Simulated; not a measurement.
## HfO2: the effect of functional

The system is HfO2.

```
CELL_PARAMETERS angstrom
0.00000 2.54034 2.54034
2.54034 0.00000 2.54034
2.54034 2.54034 0.00000
ATOMIC_POSITIONS crystal
Hf 0.00000 0.00000 0.00000
O 0.75000 0.75000 0.75000
O 0.25000 0.25000 0.25000
```

Measurements of this composition are mostly on another form, of space group No. 14.

The cell isn't the ideal one: volume scaled by 0.98.

Alike in all runs:

- Program: an electronic-structure code
- Task: single point
- Potentials or basis: all-electron LAPW, scalar-relativistic
- Cutoff: 348 eV (chosen from the basis error)
- Basis error allowed: 0.002 eV/atom
- k mesh: 9 × 9 × 9
- Occupations: fermi-dirac, width 0.05 eV
- Spin: no spin polarisation

```csv
functional,gap on the mesh (eV),pressure (GPa)
LDA,3.66,-12.0
PBEsol,3.75,-5.5
r2SCAN,?,?
```

Task: What does the run with functional r2SCAN give?

Result: gap on the mesh 4.37 eV; pressure -3.5 GPa.

Caveats: spin-orbit coupling is left out, which moves the levels of the heavy elements; an odd mesh through Γ misses points on the zone boundary, where band edges often lie.

Wall times with 3 atoms in the input: PBEsol single point, 7.4 s; LDA single point, 8 s; r2SCAN single point, 9.6 s. They ran on 2 threads of Arm Neoverse V2. This isn't a like-for-like benchmark. The hosts were shared, and the program was a development build.
